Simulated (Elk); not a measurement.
Write the native input for Elk 11.2.3 (patched build) that does the following.

| Property | Result |
| --- | --- |
| Task | single point |
| Functional | PBE |
| Potentials or basis | APW+lo |
| rgkmax | 8 |
| k mesh | 9 × 9 × 1 |
| Occupations | fermi-dirac, width 0.05 eV |
| Spin | no spin polarisation |
| tasks | [0, 33, 43, 53] |
| Muffin-tin radii | In 2.6 bohr |
| gmaxvr | 14 |
| lmaxapw | 9 |
| lmaxo | 8 |
| nrmtscf | 1.5 |
| nempty | 8 |
| epspot | 1e-06 |
| epsengy | 1e-05 |
| maxscl | 120 |
| tforce | yes |
| tshift | no |

Slab: In, a slab with vacuum.

```xyz
4
Lattice="3.3355 0.0000 0.0000 -1.6677 2.8886 0.0000 0.0000 0.0000 23.2637" Properties=species:S:1:pos:R:3 pbc="T T T"
In    1.6677    0.9629    7.5000
In    0.0000    1.9257   10.2546
In    1.6677    0.9629   13.0091
In    0.0000    1.9257   15.7637
```

The cell isn't the ideal one: the (0 0 1) slab of In, cut from the database cell, not relaxed.

One way to write it, as run:

elk.in

```
tasks
  0
  33
  43
  53

xctype
  20

rgkmax
  8.0

gmaxvr
  14.0

lmaxapw
  9

lmaxo
  8

nrmtscf
  1.5

nempty
  8

epspot
  1e-06

epsengy
  1e-05

maxscl
  120

stype
  3

swidth
  0.001837466

tforce
  .true.

plot3d
  0 0 0
  1 0 0
  0 1 0
  0 0 1
  12 12 84

tshift
  .false.

sppath
  './'

avec
  6.30315273092 0.00000000000 0.00000000000
  -3.15157636538 5.45869038886 0.00000000000
  0.00000000000 0.00000000000 43.96204881972

atoms
  1
  'In.in'
  4
  0.6666666700 0.3333333400 0.3223904780   0.000 0.000 0.000
  0.3333333300 0.6666666600 0.4407968260   0.000 0.000 0.000
  0.6666666700 0.3333333400 0.5592031740   0.000 0.000 0.000
  0.3333333300 0.6666666600 0.6776095220   0.000 0.000 0.000

ngridk
  9 9 1
```

In.in

```
 'In'                                       : spsymb
 'indium'                                   : spname
  -49.0000                                  : spzn
   209300.4102                              : spmass
  0.285714E-06    2.6000    54.7600    600    : rminsp, rmt, rmaxsp, nrmt
  16                                        : nstsp
   1   0   1   2.00000  T                   : nsp, lsp, ksp, occsp, spcore
   2   0   1   2.00000  T
   2   1   1   2.00000  T
   2   1   2   4.00000  T
   3   0   1   2.00000  T
   3   1   1   2.00000  T
   3   1   2   4.00000  T
   3   2   2   4.00000  T
   3   2   3   6.00000  T
   4   0   1   2.00000  T
   4   1   1   2.00000  F
   4   1   2   4.00000  F
   4   2   2   4.00000  F
   4   2   3   6.00000  F
   5   0   1   2.00000  F
   5   1   1   1.00000  F
   1                                        : apword
    0.1500   0  F                           : apwe0, apwdm, apwve
   0                                        : nlx
   5                                        : nlorb
   0   2                                    : lorbl, lorbord
    0.1500   0  F                           : lorbe0, lorbdm, lorbve
    0.1500   1  F
   1   2                                    : lorbl, lorbord
    0.1500   0  F                           : lorbe0, lorbdm, lorbve
    0.1500   1  F
   2   2                                    : lorbl, lorbord
    0.1500   0  F                           : lorbe0, lorbdm, lorbve
    0.1500   1  F
   1   2                                    : lorbl, lorbord
    0.1500   0  F                           : lorbe0, lorbdm, lorbve
   -2.7840   0  T
   2   2                                    : lorbl, lorbord
    0.1500   0  F                           : lorbe0, lorbdm, lorbve
   -0.6687   0  T
```

Potentials or basis: APW+lo.

Launch:

```bash
$ OMP_NUM_THREADS=8 elk
```

It gave:

```yaml
Largest_force: 0.099 eV/Å
Band_gap_on_the_k_mesh: none (metal or under the smearing width)
Work_function: 3.78 eV
Density_of_states_at_the_Fermi_level: 2.06 states/eV per cell
```

Caveat: levels beside a vacuum are less certain in this program; with lmaxo under 10 this program's forces and energies of distorted or low-symmetry cells aren't converged; forces at this basis size can be off by some per cent; some core charge leaks from the spheres.

It took 43 s on 8 threads of Arm Neoverse V2, on a shared host, peak memory 0.63 GiB.
